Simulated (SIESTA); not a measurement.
Crystal: AgI (Iodargyrite).

```
CELL_PARAMETERS angstrom
4.59000 0.00000 0.00000
-2.29500 3.97506 0.00000
0.00000 0.00000 7.52000
ATOMIC_POSITIONS crystal
I 0.33333 0.66667 0.50000
I 0.66667 0.33333 0.00000
Ag 0.33333 0.66667 0.13000
Ag 0.66667 0.33333 0.63000
```

Base run:

| Item | Value |
| --- | --- |
| Program | SIESTA 5.4.2 |
| Functional | vdW-DF-cx |
| Potentials or basis | PseudoDojo 0.4 standard (PBE files) |
| Basis | DZP (energy shift 0.003 Ry; two zetas on semicore shells) |
| Grid cutoff | 800 Ry |
| Energy shift | 0.003 Ry |
| k mesh | 7 × 7 × 4 |
| Occupations | fermi-dirac, width 0.05 eV |
| Spin | no spin polarisation |

Its results: band gap on the k mesh 1.70 eV, direct; pressure 0.4 GPa; largest force 0.100 eV/Å.

Problem. The run is repeated on the same cell with these changes: functional from vdW-DF-cx to LDA; potentials or basis from PseudoDojo 0.4 standard (PBE files) to PseudoDojo 0.4 standard (LDA files). What comes out?

Solution. Band gap on the k mesh 1.47 eV, direct; pressure -2.0 GPa; largest force 0.100 eV/Å.

Caveats: short orbitals over semicore shells can move pressures by several GPa; spin-orbit coupling is left out, which moves the levels of the heavy elements; the basis of atomic orbitals isn't converged, which shifts pressures, moduli and gaps; the potentials were made for another functional, which shifts forces and pressure (some runs).

Wall time of the runs with 4 atoms in the input: LDA band structure, 68 s on one thread of Intel Xeon Platinum 8259CL (Skylake/Cascade Lake); vdW-DF-cx band structure, 88 s on one thread of Intel Xeon 6975P-C (Granite Rapids). Launch command: `siesta < AgI.fdf > AgI.out 2>&1`. This isn't a like-for-like benchmark. The hosts were shared with other jobs, which can slow a run.
